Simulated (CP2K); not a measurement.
Crystal: HgTe (Coloradoite).

```xyz
2
Lattice="4.5460 0.0000 0.0000 2.2730 3.9369 0.0000 2.2730 1.3123 3.7118" Properties=species:S:1:pos:R:3 pbc="T T T"
Hg    0.0000    0.0000    0.0000
Te    6.8190    3.9369    2.7838
```

| Property | Result |
| --- | --- |
| Program | CP2K 2026.2 |
| Task | relaxation of cell and atoms |
| Functional | RPBE |
| Dispersion | D3 |
| Potentials or basis | POTENTIAL_UZH Hg GTH-PBE-q12, Te GTH-PBE-q6; DZVP-MOLOPT-PBE-GTH basis |
| Density cutoff | 6123 eV |
| k mesh | 6 × 6 × 6 |
| Occupations | fermi-dirac, width 0.05 eV |
| Spin | no spin polarisation |

At the start: pressure 3.9 GPa; volume 33.22 Å³/atom.

Question: Where does the relaxation end?

Answer: Over 6 steps the energy falls by 33.9 meV/atom and the volume is 36.48 Å³/atom (+9.8 %); space group R3m (No. 160, to 0.05 Å).

The path:
| step | energy change (eV) | largest force (eV/Å) | volume (Å³) |
| --- | --- | --- | --- |
| 1 | 0.0000 | 0.0000 | 66.43 |
| 2 | -0.0050 | 0.0064 | 66.64 |
| 3 | -0.0671 | 0.1067 | 71.77 |
| 4 | -0.0680 | 0.1157 | 72.74 |
| 5 | -0.0678 | 0.1174 | 72.96 |
| 6 | -0.0678 | 0.1174 | 72.96 |

Final structure:
```
CELL_PARAMETERS angstrom
4.65901 0.00000 0.00000
2.27294 4.06745 0.00000
2.27294 1.31225 3.85021
ATOMIC_POSITIONS crystal
Hg 0.00000 0.00000 0.00000
Te 0.75000 0.75000 0.75000
```

Caveat: the potentials were made for another functional, which shifts forces and pressure; the basis of atomic orbitals isn't converged, which shifts pressures, moduli and gaps; the run breaks the cell's symmetry a little; pairwise dispersion overbinds metals, which lowers pressure and volume.

The RPBE+D3 cell relaxation behind this (2 atoms in its input) took 78 s of wall time on one thread of Arm Neoverse V1. Command: `OMP_NUM_THREADS=1 cp2k.psmp -i hgte_vcrelax.inp -o hgte_vcrelax.out`. The host was shared with other jobs, which can slow a run.
